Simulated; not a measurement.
The system is CSO.

```
S O C
1.0
     2.60072   -3.62786    0.00000
     2.60072    3.62786    0.00000
    -0.93099    0.00000    4.14162
S O C
1 1 1
Direct
  0.31168 0.31168 0.99850
  0.78374 0.78374 0.43643
  0.58039 0.58039 0.24835
```

The cell comes from a database or a generator and needn't be the stable form of this composition.

Base run:

* Program: an electronic-structure code
* Functional: r2SCAN0 form with a typed share of exact exchange
* Potentials or basis: built-in PAW
* Cutoff: 500 eV (not typed: the program's choice for these potentials)
* k mesh: 4 × 4 × 4
* Occupations: fermi-dirac, width 0.05 eV
* Spin: no spin polarisation

Its results: band gap on the k mesh 6.51 eV, indirect (least direct gap 6.62 eV); pressure -2.5 GPa; largest force 2.440 eV/Å.

Problem. The run is repeated on the same cell with these changes: functional from r2SCAN0 form with a typed share of exact exchange to r2SCAN0; share of exact exchange from 0.15 to 0.25. What comes out?

Solution. Band gap on the k mesh 7.28 eV, indirect (least direct gap 7.39 eV); pressure -3.1 GPa; largest force 2.946 eV/Å.

Caveats: the PAW data sets come from PBE, with cores solved anew for the run's functional, which leaves a small shift of forces and pressure; forces of over 1 eV/Å show positions far from the minimum, so gaps and moduli don't describe the material at rest; the thresholds are loose for stress.

A k mesh can miss the band edges.

Of two timed runs behind this (inputs of 3 atoms), the shorter took 57 s of wall time and the longer 61 s, on 2 threads of Arm Neoverse V1. Of these: r2SCAN0 single point, 61 s. Launch command: `dft run input.yaml --threads 2 --pin off --max-ram 5632MiB --backend cpu --events-out ev --progress --plain --runs-dir out`. The hosts were shared with other jobs. The program was a development build.
